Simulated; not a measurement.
Crystal: EuGe3Ir.

```xyz
5
Lattice="-2.2362 2.2362 5.0674 2.2362 -2.2362 5.0674 2.2362 2.2362 -5.0674" Properties=species:S:1:pos:R:3 pbc="T T T"
Ir    0.0000    0.0000    3.5240
Eu    0.0000    0.0000    0.0036
Ge    0.0000    0.0000    5.9226
Ge    0.0000    2.2362    2.4838
Ge    2.2362    0.0000    2.4838
```

The cell is a database's computed one.

```yaml
Program: an electronic-structure code
Task: relaxation of cell and atoms
Functional: RPBE
Potentials_or_basis: built-in PAW
Cutoff: "420 eV (not typed: the program's choice for these potentials)"
k_mesh: 8 × 8 × 8
Occupations: fermi-dirac, width 0.05 eV
Spin: collinear spin, ferromagnetic start
Starting_moments: "[0.6, 7.0, 0.0, 0.0, 0.0] μB"
```

At the start: volume 20.27 Å³/atom.

Problem. How do energy, volume and symmetry change on relaxing?

Solution. It ends after 4 steps and the volume is 20.66 Å³/atom (+1.9 %); space group I4mm (No. 107, to 0.05 Å); moment 6.76 μB per cell.

The path:
```csv
step,energy change (eV),largest force (eV/Å),volume (Å³)
1,0.0000,0.1889,101.36
2,-0.0129,0.0550,103.88
3,-0.0145,0.0047,103.31
4,-0.0152,0.0047,103.31
```

Final structure:
```yaml
crystal:
  lattice:
    - [-2.24838, 2.24838, 5.10901]
    - [2.24838, -2.24838, 5.10901]
    - [2.24838, 2.24838, -5.10901]
  atoms:
    - { symbol: Ir, position: [0.34817, 0.34817, 0.00000] }
    - { symbol: Eu, position: [0.00178, 0.00178, 0.00000] }
    - { symbol: Ge, position: [0.58473, 0.58473, 0.00000] }
    - { symbol: Ge, position: [0.74396, 0.24396, 0.50000] }
    - { symbol: Ge, position: [0.24396, 0.74396, 0.50000] }
```

Caveat: the plane-wave basis is chosen anew once the cell has moved, so the energies of steps on either side of that aren't comparable; without U or exact exchange the f levels are misplaced, which can close gaps and shift moments and volumes; the PAW data sets come from PBE, with cores solved anew for the run's functional, which leaves a small shift of forces and pressure.

The RPBE cell relaxation behind this (5 atoms in its input) took 1.9 min on 2 threads of Intel Xeon Platinum 8488C (Sapphire Rapids), with a peak memory of 0.82 GiB. Command: `dft run input.yaml --threads 2 --pin off --max-ram 5632MiB --backend cpu --events-out ev --progress --plain --runs-dir out`. The host was shared with other jobs. The program was a development build.
